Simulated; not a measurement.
Two runs on MgPd

The geometry is COD entry 1538006, unchecked; take it as a test cell. The listed cell was then made from it by scaling, straining or moving an atom.

First run: DFT, PBE, all-electron LAPW, scalar-relativistic.

Command: `dft run input.yaml --threads 1 --pin off --max-ram 2048MiB --backend cpu --events-out ev --progress --plain --runs-dir out` The run took 12 s on 1 thread of Intel(R) Xeon(R) 6975P-C (Granite Rapids), on a shared host.

```yaml
crystal:
  lattice:
    - [3.2015837161, 0.0, 0.0]
    - [0.0, 3.2015837161, 0.0]
    - [0.0, 0.0, 3.2015837161]
  atoms:
    - { symbol: Mg, position: [0.0, 0.0, 0.0] }
    - { symbol: Pd, position: [0.5, 0.5, 0.5] }
kpoints:
  mp_grid: { grid: [10, 10, 10] }
scf:
  occupations: { method: fermi_dirac, width: 0.05 }
hamiltonian:
  xc: pbe
  pseudopotentials: { kind: all_electron, lapw: { basis_error: 0.001 } }
output:
  forces: true
  stress: true
relax:
  f_tol: 0.005
  max_steps: 80
  cell: {}
```

Result: converged; relaxed volume 16.184 Å³/atom; 22 SCF iterations in all.

Spin polarisation is left out, and whether a magnetic state lies lower isn't shown here.

The input is then changed:

```diff
@@ -10,5 +10,5 @@
   mp_grid: { grid: [10, 10, 10] }
 scf:
-  occupations: { method: fermi_dirac, width: 0.05 }
+  occupations: { method: fermi_dirac, width: 0.025 }
 hamiltonian:
   xc: pbe
```

Question: What does the second run give?

Answer: It converged; energy at zero smearing +0.2 meV/atom from the first run; relaxed volume 16.183 Å³/atom; 22 SCF iterations in all.
